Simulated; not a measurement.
# AlNi2: sliding across a plane

Aim: for AlNi2, slide the crystal rigidly across a (0 0 1) plane.

Program: an electronic-structure code. Level of theory: DFT r2SCAN, scalar-relativistic, plane waves, PAW. These are calculated values, not measurements.

2 further runs of the same task are left out: 2 set aside as unsound or not needed. Runs told in other sessions of the task aren't counted.

**1. The starting structure**

It takes space group P-3m1 (No. 164, trigonal). Conventional cell: a = 3.979 Å, b = 3.979 Å, c = 4.909 Å, α = 90.00°, β = 90.00°, γ = 120.00°. Around Al (site symmetry 3m) lie 8 Ni at 2.38 to 2.48 Å. Ni (site symmetry 3m) is surrounded by 5 Al at 2.38 to 2.48 Å and 3 Ni at 2.47 Å. Ni (site symmetry -3m) is surrounded by 8 Ni at 2.45 to 2.47 Å and 6 Al at 2.76 Å. Ni (site symmetry -3m) is surrounded by 8 Ni at 2.45 to 2.77 Å and 6 Al at 2.48 Å.

As a file:

```
Al Ni
1.0
    -1.98933   -3.44563    0.00000
     1.98933   -3.44563    0.00000
     0.00000    0.00000    9.81866
Al Ni
4 8
Direct
  0.66667 0.66667 0.09497
  0.66667 0.66667 0.59497
  0.33333 0.33333 0.40503
  0.33333 0.33333 0.90503
  0.66667 0.66667 0.34267
  0.66667 0.66667 0.84267
  0.33333 0.33333 0.15733
  0.33333 0.33333 0.65733
  0.00000 0.00000 0.25000
  0.00000 0.00000 0.75000
  0.00000 0.00000 0.00000
  0.00000 0.00000 0.50000
```

It goes back to an entry of the Materials Project, which need not be the stable form.

It is built from the cell relaxed beforehand with the same method (11.22 Å³/atom).

**2. Zero of the scan**

The input, input.yaml:

```yaml
crystal:
  lattice:
    - [-1.9893330415, -3.4456259011, 0.0]
    - [1.9893330415, -3.4456259011, 0.0]
    - [0.0, 0.0, 9.8186620913]
  atoms:
    - { symbol: Al, position: [0.6666666667, 0.6666666667, 0.0949670885] }
    - { symbol: Al, position: [0.6666666667, 0.6666666667, 0.5949670885] }
    - { symbol: Al, position: [0.3333333333, 0.3333333333, 0.4050329115] }
    - { symbol: Al, position: [0.3333333333, 0.3333333333, 0.9050329115] }
    - { symbol: Ni, position: [0.6666666667, 0.6666666667, 0.342666043] }
    - { symbol: Ni, position: [0.6666666667, 0.6666666667, 0.842666043] }
    - { symbol: Ni, position: [0.3333333333, 0.3333333333, 0.157333957] }
    - { symbol: Ni, position: [0.3333333333, 0.3333333333, 0.657333957] }
    - { symbol: Ni, position: [1.0, 0.0, 0.25] }
    - { symbol: Ni, position: [1.0, 0.0, 0.75] }
    - { symbol: Ni, position: [1.0, 0.0, 0.0] }
    - { symbol: Ni, position: [1.0, 0.0, 0.5] }
basis:
  ecutwfc: 500
kpoints:
  mp_grid: { grid: [14, 14, 5] }
hamiltonian:
  xc: r2scan
scf:
  occupations: { method: gaussian, width: 0.15 }
output:
  forces: true
  stress: true
  eigenvalues: true
```

The run is started by

```console
> dft run input.yaml --threads 2 --pin off --max-ram 5120MiB --backend cpu --events-out ev --progress --plain --runs-dir out
```

The log of the run, cut to the lines that bear on the results:

```text
Warning: RAYON_NUM_THREADS=2 ignored (pool sized by the plan → 2); use --threads N
[...]
Pseudopotentials: kind: paw
Pseudopotential: Al, paw, valence charge 3, recommended cutoff 500 eV (meta_gga), Al.paw
Pseudopotential: Ni, paw, valence charge 18, recommended cutoff 500 eV (meta_gga), Ni.paw
Functional definition: r2SCAN
[...]
Crystal: 12 atoms, lattice volume = 134.604 Å³
Basis set: ecut = 500 eV, 3413 PW (Γ), exchange–correlation on 120×120×288 points (64 copies of the dense FFT grid, shifted against one another)
Bands: 94, of which v1, the nominal top of the filled ones, is band 78 counted from 1 (77 counted from 0)
Symmetry: 24 space group operations
Space group: P-3m1 (ITA 164), of the structure as read, at distance tolerance 5.1e-5 Å
k-points: 104 of 980
[...]
SCF iter   1: F=—  HF=-48929.391600 eV  |F-HF|=—  |Δ(HF+E_count)|=         —  Δρ=2.71e-2  dr2=7.78e-1  dr2_τ=3.86e-1  ethr=1.77e-3  ⟨swp⟩=5.2  Hψ=37457  notcnv=0  defer=115
[...]
SCF iter  13: F=-48929.815631 eV  HF=-48929.815631 eV  |F-HF|=4.22e-8  |Δ(HF+E_count)|=   5.28e-8  Δρ=7.21e-6  dr2=5.51e-8  dr2_τ=3.15e-10  ethr=6.41e-11  ⟨swp⟩=3.8  Hψ=40097  notcnv=0
[...]
SCF converged after 13 iterations
Free energy (F): -48929.815631 eV
[...]
E sigma→0 (E₀):  -48929.779042 eV
Entropy (-TS):   -0.073179 eV (-6.098 meV/atom)
Fermi energy:    15.531974 eV
[...]
--- Forces (eV/Å), atoms counted from 1 ---
  atom   1  Al     0.00000000    -0.00000000     0.00000846
  atom   2  Al     0.00000000     0.00000000     0.00000846
  atom   3  Al     0.00000000    -0.00000000    -0.00000846
  atom   4  Al     0.00000000     0.00000000    -0.00000846
  atom   5  Ni    -0.00000000     0.00000000    -0.00689411
  atom   6  Ni    -0.00000000     0.00000000    -0.00689411
  atom   7  Ni    -0.00000000    -0.00000000     0.00689411
  atom   8  Ni    -0.00000000    -0.00000000     0.00689411
[...]
--- Stress (GPa, compression-positive) ---
        0.079066      -0.000000      -0.000000
       -0.000000       0.079066      -0.000000
        0.000000       0.000000      -0.057636
  P = ⅓ Tr σ = 0.0335 GPa (0.335 kbar)
--- Band table (eV; the first three rows and the last of 104) ---
[...]
```

It took 31 s on 2 threads of AMD EPYC 9R45 (Zen 5), shared host; peak memory 1.5 GiB.

The cell is repeated 2 times, 12 atoms in all. The reference gives a free energy of -48929.8156 eV, pressure 0.03 GPa, largest force 0.007 eV/Å and gap on the mesh none (metal).

**3. The scan: sliding across a plane**

The cut lies on the cell's a–b face, a (0 0 1) plane of area 13.71 Å², between layers 0.93 Å apart (Ni below, Al above); the cell is 9.8 Å thick. Vector c is tilted by f times 1·a + 0·b (length 3.979 Å) with the atoms' Cartesian places fixed: one unrelaxed fault per cell.

**4. At f = 0.200**

The input, input.yaml:

```yaml
crystal:
  lattice:
    - [-1.9893330415, -3.4456259011, 0.0]
    - [1.9893330415, -3.4456259011, 0.0]
    - [-0.3978666083, -0.6891251802, 9.8186620913]
  atoms:
    - { symbol: Al, position: [0.657173249, 0.6666666667, 0.0474670885] }
    - { symbol: Al, position: [0.557173249, 0.6666666667, 0.5474670885] }
    - { symbol: Al, position: [0.261826751, 0.3333333333, 0.3575329115] }
    - { symbol: Al, position: [0.161826751, 0.3333333333, 0.8575329115] }
    - { symbol: Ni, position: [0.6076334581, 0.6666666667, 0.295166043] }
    - { symbol: Ni, position: [0.5076334581, 0.6666666667, 0.795166043] }
    - { symbol: Ni, position: [0.3113665419, 0.3333333333, 0.109833957] }
    - { symbol: Ni, position: [0.2113665419, 0.3333333333, 0.609833957] }
    - { symbol: Ni, position: [0.9595, 0.0, 0.2025] }
    - { symbol: Ni, position: [0.8595, 0.0, 0.7025] }
    - { symbol: Ni, position: [0.8095, 0.0, 0.9525] }
    - { symbol: Ni, position: [0.9095, 0.0, 0.4525] }
basis:
  ecutwfc: 500
kpoints:
  mp_grid: { grid: [14, 14, 5] }
hamiltonian:
  xc: r2scan
scf:
  occupations: { method: gaussian, width: 0.15 }
output:
  forces: true
  stress: true
  eigenvalues: true
```

The run is started by

```console
> dft run input.yaml --threads 2 --pin off --max-ram 5120MiB --backend cpu --events-out ev --progress --plain --runs-dir out
```

The log of the run, cut to the lines that bear on the results:

```text
Warning: RAYON_NUM_THREADS=2 ignored (pool sized by the plan → 2); use --threads N
[...]
Pseudopotentials: kind: paw
Pseudopotential: Al, paw, valence charge 3, recommended cutoff 500 eV (meta_gga), Al.paw
Pseudopotential: Ni, paw, valence charge 18, recommended cutoff 500 eV (meta_gga), Ni.paw
Functional definition: r2SCAN
[...]
Crystal: 12 atoms, lattice volume = 134.604 Å³
Basis set: ecut = 500 eV, 3439 PW (Γ), exchange–correlation on 120×120×288 points (64 copies of the dense FFT grid, shifted against one another)
Bands: 94, of which v1, the nominal top of the filled ones, is band 78 counted from 1 (77 counted from 0)
Symmetry: 1 space group operations
Space group: P1 (ITA 1), of the structure as read, at distance tolerance 5.1e-5 Å
k-points: 492 of 980 (time reversal used)
[...]
SCF converged after 19 iterations
Free energy (F): -48927.901696 eV
[...]
E sigma→0 (E₀):  -48927.864452 eV
Entropy (-TS):   -0.074487 eV (-6.207 meV/atom)
Fermi energy:    15.521974 eV
[...]
--- Forces (eV/Å), atoms counted from 1 ---
  atom   1  Al    -0.24257963     5.79097497     3.54635731
  atom   2  Al     0.00483169    -0.00340583     0.03162683
  atom   3  Al    -0.00385905    -0.00268399    -0.06535509
  atom   4  Al    -0.85606592    -0.55695904    -0.60716600
  atom   5  Ni    -0.00236673     0.00597583     0.01379136
  atom   6  Ni    -0.07762691    -0.06696458     0.23517773
  atom   7  Ni     1.15710180     0.28952214     0.92585514
  atom   8  Ni    -0.01128502     0.01763245     0.00389410
[...]
--- Stress (GPa, compression-positive) ---
        2.391020      -1.865528       2.847220
       -1.865528      11.139450       8.020251
        2.847220       8.020251       3.737129
  P = ⅓ Tr σ = 5.7559 GPa (57.559 kbar)
--- Band table (eV; the first three rows and the last of 492) ---
[...]
```

Wall time 5.5 min (2 threads of AMD EPYC 9R45 (Zen 5), shared host); peak memory 4.8 GiB.

**5. Point f = 0.400**

The input, input.yaml:

```yaml
crystal:
  lattice:
    - [-1.9893330415, -3.4456259011, 0.0]
    - [1.9893330415, -3.4456259011, 0.0]
    - [-0.7957332166, -1.3782503604, 9.8186620913]
  atoms:
    - { symbol: Al, position: [0.6476798313, 0.6666666667, 0.0474670885] }
    - { symbol: Al, position: [0.4476798313, 0.6666666667, 0.5474670885] }
    - { symbol: Al, position: [0.1903201687, 0.3333333333, 0.3575329115] }
    - { symbol: Al, position: [-0.0096798313, 0.3333333333, 0.8575329115] }
    - { symbol: Ni, position: [0.5486002495, 0.6666666667, 0.295166043] }
    - { symbol: Ni, position: [0.3486002495, 0.6666666667, 0.795166043] }
    - { symbol: Ni, position: [0.2893997505, 0.3333333333, 0.109833957] }
    - { symbol: Ni, position: [0.0893997505, 0.3333333333, 0.609833957] }
    - { symbol: Ni, position: [0.919, 0.0, 0.2025] }
    - { symbol: Ni, position: [0.719, 0.0, 0.7025] }
    - { symbol: Ni, position: [0.619, 0.0, 0.9525] }
    - { symbol: Ni, position: [0.819, 0.0, 0.4525] }
basis:
  ecutwfc: 500
kpoints:
  mp_grid: { grid: [14, 14, 5] }
hamiltonian:
  xc: r2scan
scf:
  occupations: { method: gaussian, width: 0.15 }
output:
  forces: true
  stress: true
  eigenvalues: true
```

The run is started by

```console
> dft run input.yaml --threads 2 --pin off --max-ram 5120MiB --backend cpu --events-out ev --progress --plain --runs-dir out
```

The log of the run, cut to the lines that bear on the results:

```text
Warning: RAYON_NUM_THREADS=2 ignored (pool sized by the plan → 2); use --threads N
[...]
Pseudopotentials: kind: paw
Pseudopotential: Al, paw, valence charge 3, recommended cutoff 500 eV (meta_gga), Al.paw
Pseudopotential: Ni, paw, valence charge 18, recommended cutoff 500 eV (meta_gga), Ni.paw
Functional definition: r2SCAN
[...]
Crystal: 12 atoms, lattice volume = 134.604 Å³
Basis set: ecut = 500 eV, 3429 PW (Γ), exchange–correlation on 120×120×300 points (64 copies of the dense FFT grid, shifted against one another)
Bands: 94, of which v1, the nominal top of the filled ones, is band 78 counted from 1 (77 counted from 0)
Symmetry: 1 space group operations
Space group: P1 (ITA 1), of the structure as read, at distance tolerance 5.1e-5 Å
k-points: 492 of 980 (time reversal used)
[...]
SCF converged after 23 iterations
Free energy (F): -48920.723883 eV
[...]
E sigma→0 (E₀):  -48920.687510 eV
Entropy (-TS):   -0.072746 eV (-6.062 meV/atom)
Fermi energy:    15.510202 eV
[...]
--- Forces (eV/Å), atoms counted from 1 ---
  atom   1  Al   -10.48978409    14.58599680    17.88243351
  atom   2  Al     0.00113891     0.00414569     0.14294061
  atom   3  Al    -0.00504619    -0.00272672    -0.06126214
  atom   4  Al    -1.98043899     0.07285489    -2.88743332
  atom   5  Ni     0.04571170    -0.01366815     0.05186061
  atom   6  Ni     0.00629629    -0.18826337     0.26438470
  atom   7  Ni     3.44559189    -0.29159529     4.21363888
  atom   8  Ni    -0.01676940     0.00826916    -0.00340861
[...]
--- Stress (GPa, compression-positive) ---
       19.882283     -15.600212      -2.877695
      -15.600214      16.687771      16.003596
       -2.877699      16.003598      27.073614
  P = ⅓ Tr σ = 21.2146 GPa (212.146 kbar)
--- Band table (eV; the first three rows and the last of 492) ---
[...]
```

Wall time 5 min (2 threads of AMD EPYC 9R45 (Zen 5), shared host); peak memory 4.8 GiB.

**6. Point f = 0.100**

The input, input.yaml:

```yaml
crystal:
  lattice:
    - [-1.9893330415, -3.4456259011, 0.0]
    - [1.9893330415, -3.4456259011, 0.0]
    - [-0.1989333042, -0.3445625901, 9.8186620913]
  atoms:
    - { symbol: Al, position: [0.6619199578, 0.6666666667, 0.0474670885] }
    - { symbol: Al, position: [0.6119199578, 0.6666666667, 0.5474670885] }
    - { symbol: Al, position: [0.2975800422, 0.3333333333, 0.3575329115] }
    - { symbol: Al, position: [0.2475800422, 0.3333333333, 0.8575329115] }
    - { symbol: Ni, position: [0.6371500624, 0.6666666667, 0.295166043] }
    - { symbol: Ni, position: [0.5871500624, 0.6666666667, 0.795166043] }
    - { symbol: Ni, position: [0.3223499376, 0.3333333333, 0.109833957] }
    - { symbol: Ni, position: [0.2723499376, 0.3333333333, 0.609833957] }
    - { symbol: Ni, position: [0.97975, 0.0, 0.2025] }
    - { symbol: Ni, position: [0.92975, 0.0, 0.7025] }
    - { symbol: Ni, position: [0.90475, 0.0, 0.9525] }
    - { symbol: Ni, position: [0.95475, 0.0, 0.4525] }
basis:
  ecutwfc: 500
kpoints:
  mp_grid: { grid: [14, 14, 5] }
hamiltonian:
  xc: r2scan
scf:
  occupations: { method: gaussian, width: 0.15 }
output:
  forces: true
  stress: true
  eigenvalues: true
```

The run is started by

```console
> dft run input.yaml --threads 2 --pin off --max-ram 5120MiB --backend cpu --events-out ev --progress --plain --runs-dir out
```

The log of the run, cut to the lines that bear on the results:

```text
Warning: RAYON_NUM_THREADS=2 ignored (pool sized by the plan → 2); use --threads N
[...]
Pseudopotentials: kind: paw
Pseudopotential: Al, paw, valence charge 3, recommended cutoff 500 eV (meta_gga), Al.paw
Pseudopotential: Ni, paw, valence charge 18, recommended cutoff 500 eV (meta_gga), Ni.paw
Functional definition: r2SCAN
[...]
Crystal: 12 atoms, lattice volume = 134.604 Å³
Basis set: ecut = 500 eV, 3441 PW (Γ), exchange–correlation on 120×120×288 points (64 copies of the dense FFT grid, shifted against one another)
Bands: 94, of which v1, the nominal top of the filled ones, is band 78 counted from 1 (77 counted from 0)
Symmetry: 1 space group operations
Space group: P1 (ITA 1), of the structure as read, at distance tolerance 5.1e-5 Å
k-points: 492 of 980 (time reversal used)
[...]
SCF converged after 18 iterations
Free energy (F): -48929.430200 eV
[...]
E sigma→0 (E₀):  -48929.392770 eV
Entropy (-TS):   -0.074862 eV (-6.238 meV/atom)
Fermi energy:    15.527544 eV
[...]
--- Forces (eV/Å), atoms counted from 1 ---
  atom   1  Al     0.39274052     1.93465685     0.71435813
  atom   2  Al     0.00140059    -0.00329238     0.00570022
  atom   3  Al    -0.00269254    -0.00135407    -0.02198338
  atom   4  Al    -0.30364596    -0.30699555    -0.11234860
  atom   5  Ni    -0.00451748    -0.00407566    -0.00098338
  atom   6  Ni    -0.02350772     0.00431429     0.07326771
  atom   7  Ni     0.28329954     0.06435285     0.20790236
  atom   8  Ni     0.00256595     0.01818600     0.00695223
[...]
--- Stress (GPa, compression-positive) ---
       -0.291147      -0.536805       1.318693
       -0.536806       3.979763       2.748418
        1.318694       2.748420       0.398444
  P = ⅓ Tr σ = 1.3624 GPa (13.624 kbar)
--- Band table (eV; the first three rows and the last of 492) ---
[...]
```

Wall time 5.2 min (2 threads of AMD EPYC 9R45 (Zen 5), shared host); peak memory 4.8 GiB.

**7. All points together**

All points in order; energies are free energies above the reference cell:

```csv
f,γ (mJ/m²),shear traction (GPa)
0.000,0,0.0
0.100,450,24.8
0.200,2237,68.3
0.400,10626,104.6
```

Not run, since symmetry makes them alike: 0.600 repeats 0.400, 0.800 repeats 0.200. Energy, pressure and gap are the same there.

**8. What came out**

| quantity | value |
| --- | --- |
| highest fault energy sampled | 10626 mJ/m² at f = 0.400 |
| largest shear traction sampled | 104.6 GPa |

In words: Of the points run, the one at f = 0.400 is highest, 10626 mJ/m². The values are for rigid blocks: relaxation normal to the plane would bring them down. Spin polarisation is off in the runs that give these values; a magnetic solution could lie lower. Where forces pass 15 eV/Å atoms stand far too close, the PAW spheres overlap strongly and those numbers are rough.
